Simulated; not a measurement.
# TaS2: reference runs

Aim: a first look at TaS2 with PBE, on the cell as given.

Everything below comes from runs of the program. Logs are shortened: lines on timing, memory, paths and dates and some standing lists are left out, and cuts for length are marked.

**1. The cell of the first run**

The cell holds a slab with vacuum, 6 atoms: a = 3.320 Å, b = 3.320 Å, c = 24.145 Å, α = 90.00°, β = 90.00°, γ = 120.00°.

**2. Single point, PBE (the (0 0 1) slab of TaS2, cut from the database cell, not relaxed)**

input.yaml

```yaml
crystal:
  lattice:
    - [3.3199981205, 0.0, 0.0]
    - [-1.6599990601, 2.8752027128, 0.0]
    - [0.0, 0.0, 24.145005]
  atoms:
    - { symbol: S, position: [0.0, 0.0, 0.3106232531] }
    - { symbol: Ta, position: [0.6666666667, 0.3333333333, 0.3737488354] }
    - { symbol: S, position: [0.3333333333, 0.6666666667, 0.4368744177] }
    - { symbol: S, position: [0.6666666667, 0.3333333333, 0.5631255823] }
    - { symbol: Ta, position: [0.3333333333, 0.6666666667, 0.6262511646] }
    - { symbol: S, position: [0.0, 0.0, 0.6893767469] }
hamiltonian:
  xc: pbe
  pseudopotentials: { kind: paw }
kpoints:
  mp_grid: { grid: [9, 9, 1] }
scf:
  occupations: { method: fermi_dirac, width: 0.05 }
output:
  forces: true
  eigenvalues: true
efield:
  axis: 3
  dipole_correction: true
  ramp_width: 0.04
```

Potentials or basis: built-in PAW.

Launch:

```console
$ dft run input.yaml --threads 4 --pin off --max-ram 11264MiB --backend cpu --events-out ev --progress --plain --runs-dir out
```

The log of the run:

```text
Warning: RAYON_NUM_THREADS=4 ignored (pool sized by the plan → 4); use --threads N
Engine: dft, aarch64-unknown-linux-gnu
Pseudopotentials: kind: paw
Pseudopotential: S, paw, valence charge 6, recommended cutoff 420 eV (normal), S.paw
Pseudopotential: Ta, paw, valence charge 13, recommended cutoff 420 eV (normal), Ta.paw
Functional definition: PBE
  parameter kappa = 0.804
  parameter beta = 0.06672455060314922
  exchange = pbe_x(kappa = kappa, mu = beta*pi^2/3)
  correlation = pbe_c(beta = beta)
Crystal: 6 atoms, lattice volume = 230.480 Å³
Basis set: ecut = 420 eV, 4557 PW (Γ), exchange–correlation on 48×48×324 points (8 copies of the dense FFT grid, shifted against one another)
Bands: 31, of which v1, the nominal top of the filled ones, is band 25 counted from 1 (24 counted from 0)
Symmetry: 6 space group operations
k-points: 12 of 81 (time reversal used)
Non-local potential: S, projectors of the file, l = 0: 2, l = 1: 2, l = 2: 2
Non-local potential: Ta, projectors of the file, l = 0: 3, l = 1: 2, l = 2: 2, l = 3: 1
PAW form: soft (Blöchl's): semilocal exchange-correlation on the pseudo side does not see the compensation charge
PAW one-centre angular grid: S, 110 points (default); XC on 64 Gauss nodes
PAW one-centre angular grid: Ta, 590 points (default); XC on 64 Gauss nodes
Initial density: superposition of atomic densities (neutral atoms: chi_scale 0, normalization atom), corrected by the library's trained network
Initial wavefunctions: pseudopotential atomic-orbital guess
Functional: x = pbe(κ = 0.804, μ = 0.2195149727645171), c = pbe(β = 0.06672455060314922)
SCF iter   1: F=—  HF=-23478.890486 eV  |F-HF|=—  |Δ(HF+E_count)|=         —  Δρ=1.35e-3  dr2=6.24e-3  ethr=1.77e-3  p=0.000 e·Å  D=1.16e-13 V/Å  ΔV_dip=-0.00 eV  dr2_dipole=2.25e-6  V_vac-E_F(+/−)=5.41/5.41 eV  ⟨swp⟩=7.7  Hψ=1924  notcnv=0  defer=3
efield: sawtooth ramp at fractional position 0.9800 (placed from the atoms, in the widest stretch of the axis that holds none; the zero of the levels goes with the place), width 0.0400; the density the first Hamiltonian is built on has a dipole p = 0.000 e·Å; the dipole correction subtracts the counter field D = 1.16e-13 V/Å, which shifts the + side's vacuum level by -0.00 eV against the − side's; the planar-averaged density in the ramp window peaks in size at 6.2e-5 e/Å³
preconditioner: auto → LDOS  [insulator: Δε(μ)=0.173 eV  Ē_g=8.035 eV  σ=0.050 eV  W_gap=0.65  n_scr=16 (ndim 8)  ℏωp=14.3 eV  f_vac=0.486  D(μ)=2.44/eV (n_scr^D=10)  ε∞_Penn≈4.2  β→1.0]
SCF iter   2: F=—  HF=-23478.891349 eV  |F-HF|=—  |Δ(HF+E_count)|=   8.63e-4  Δρ=7.86e-4  dr2=3.47e-3  ethr=1.25e-5  p=0.000 e·Å  D=1.81e-5 V/Å  ΔV_dip=-0.00 eV  dr2_dipole=2.88e-6  V_vac-E_F(+/−)=5.16/5.16 eV  ⟨swp⟩=3.1  Hψ=921  notcnv=0  defer=7
SCF iter   3: F=—  HF=-23478.890581 eV  |F-HF|=—  |Δ(HF+E_count)|=   7.68e-4  Δρ=1.88e-4  dr2=1.32e-4  ethr=6.95e-6  p=0.000 e·Å  D=4.23e-6 V/Å  ΔV_dip=-0.00 eV  dr2_dipole=2.67e-7  V_vac-E_F(+/−)=5.15/5.15 eV  ⟨swp⟩=2.0  Hψ=559  notcnv=0  defer=7
SCF iter   4: F=—  HF=-23478.890611 eV  |F-HF|=—  |Δ(HF+E_count)|=   3.00e-5  Δρ=3.41e-5  dr2=5.62e-6  ethr=2.63e-7  p=-0.000 e·Å  D=-5.89e-7 V/Å  ΔV_dip=0.00 eV  dr2_dipole=1.69e-9  V_vac-E_F(+/−)=5.14/5.14 eV  ⟨swp⟩=2.3  Hψ=599  notcnv=0  defer=7
SCF iter   5: F=—  HF=-23478.890532 eV  |F-HF|=—  |Δ(HF+E_count)|=   7.86e-5  Δρ=1.20e-5  dr2=3.67e-7  ethr=1.12e-8  p=-0.000 e·Å  D=-6.86e-7 V/Å  ΔV_dip=0.00 eV  dr2_dipole=1.86e-10  V_vac-E_F(+/−)=5.13/5.13 eV  ⟨swp⟩=2.7  Hψ=714  notcnv=0  defer=7
SCF iter   6: F=-23478.890533 eV  HF=-23478.890533 eV  |F-HF|=6.72e-8  |Δ(HF+E_count)|=   3.35e-7  Δρ=2.43e-6  dr2=1.11e-8  ethr=2.00e-10  p=-0.000 e·Å  D=-3.15e-8 V/Å  ΔV_dip=0.00 eV  dr2_dipole=1.06e-12  V_vac-E_F(+/−)=5.13/5.13 eV  ⟨swp⟩=11.5  Hψ=1900  notcnv=0
SCF 1 converged in 6 iterations: F = -23478.890533 eV  dr2 = 1.11e-8
SCF converged after 6 iterations
Free energy (F): -23478.890533 eV
Harris-Foulkes:  -23478.890533 eV  (|F-HF|=6.72e-8)
Internal energy: -23478.868913 eV  (E = F + TS)
E sigma→0 (E₀):  -23478.879723 eV
Entropy (-TS):   -0.021620 eV (-3.603 meV/atom)
Fermi energy:    2.642009 eV
Dipole field:    D = -0.000001 V/Å  (p = -0.000002 e·Å, saw-weighted, corrected)
Work function:   Φ+ = 5.1346 eV   Φ− = 5.1345 eV
Levels:          The Fermi level and band energies are counted from a zero that moves with the ramp; work functions are not
--- Per-component energies (eV) ---
  E_band       = -766.865989
  E_kinetic    = 1164.136742
  E_local      = -29756.477236  (includes V_loc(G=0)·N_el)
  E_nonlocal   = 142.799574
  E_hartree    = 14345.025287
  E_xc         = -827.811788
  E_vxc        = -761.034157  (∫ρ·V_xc dr)
  E_paw        = -19194.802406  (= ΣΔE_a)
  E_vpaw       = -246.350071  (= ΣTr[D̂ρ^β])
  E_aug_tail   = 0.000304  (compensation charges beyond the density's cutoff)
  E_efield     = 0.000000  (sawtooth field / dipole correction)
  E_vefield    = 0.000000  (∫n·V_field dr)
  E_ewald      = 10648.260610
  E_smearing   = -0.021620  (= −TS)
  E_closure    = 0.000000  (closes the sum)
  Σ components = -23478.890533   (vs F -23478.890533, Δ=0.00e0)
--- Forces (eV/Å), atoms counted from 1 ---
  atom   1  S     -0.00000000    -0.00000000    -0.57904183
  atom   2  Ta    -0.00000000     0.00000000    -0.00526672
  atom   3  S      0.00000000     0.00000000     0.46147576
  atom   4  S     -0.00000000    -0.00000000    -0.46147512
  atom   5  Ta     0.00000000    -0.00000000     0.00526655
  atom   6  S      0.00000000     0.00000000     0.57904151
  max |Σ_I F_I| component: 1.56e-7 eV/Å
--- Band table (eV; the first three rows and the last of 12) ---
  k-point 0: bands = ["-66.0267", "-66.0267", "-32.5226", "-32.5226", "-32.4667", "-32.4667", "-32.4667", "-32.4667", "-12.2363", "-12.1230", "-10.7205", "-10.5264", "-3.9448", "-3.4093", "-1.1779", "-1.1779", "-1.1635", "-1.1635", "-0.4111", "0.5550", "2.0164", "2.0164", "2.0738", "2.0738", "2.8504", "2.8504", "2.8609", "2.8609", "2.9492", "3.4283", "6.8275"]
  k-point 1: bands = ["-66.0250", "-66.0250", "-32.5154", "-32.5153", "-32.5050", "-32.5050", "-32.4755", "-32.4755", "-12.0450", "-11.9312", "-10.6900", "-10.5098", "-3.7198", "-3.1922", "-1.8070", "-1.6174", "-1.0879", "-1.0680", "0.1431", "0.7249", "0.7695", "0.8856", "1.3761", "1.4325", "2.7651", "2.8823", "3.5000", "3.5269", "3.5654", "3.9122", "6.3164"]
  k-point 2: bands = ["-66.0206", "-66.0206", "-32.6010", "-32.6010", "-32.4975", "-32.4975", "-32.4965", "-32.4965", "-11.5297", "-11.4171", "-10.6030", "-10.4604", "-3.1718", "-2.7285", "-2.3961", "-2.1131", "-1.0903", "-1.0454", "-0.9642", "-0.9302", "0.5079", "0.7808", "0.8359", "0.8447", "2.2443", "2.4142", "4.0950", "4.2707", "4.3298", "4.5209", "6.1429"]
  k-point 11: bands = ["-66.0102", "-66.0101", "-32.6890", "-32.6890", "-32.6890", "-32.6890", "-32.4514", "-32.4514", "-10.1353", "-10.1353", "-10.1006", "-10.1006", "-2.8417", "-2.8417", "-2.7866", "-2.6536", "-2.6536", "-2.5809", "-1.1574", "-1.1574", "-0.9280", "-0.9210", "-0.5880", "-0.5880", "4.2046", "4.2046", "4.2382", "4.4150", "4.4150", "4.5438", "6.8581"]
```

Run time: 2 s. Hardware: 4 threads of Arm Neoverse V1, shared host; peak memory 0.5 GiB.

What came out:

```
Free energy                     : -23478.8905 eV
Largest force                   : 0.579 eV/Å
Band gap on the k mesh          : none (metal or under the smearing width)
Work function of the upper face : 5.13 eV
Work function of the lower face : 5.13 eV
Dipole across the slab          : 0.000 e·Å
```

Forces in eV/Å, atoms in the order of the input:
```
S    0.000  0.000 -0.579
Ta   0.000  0.000 -0.005
S    0.000  0.000  0.461
S    0.000  0.000 -0.461
Ta   0.000  0.000  0.005
S    0.000  0.000  0.579
```

Caveat: the cell's inner coordinates are idealised or old, which leaves forces on the atoms.
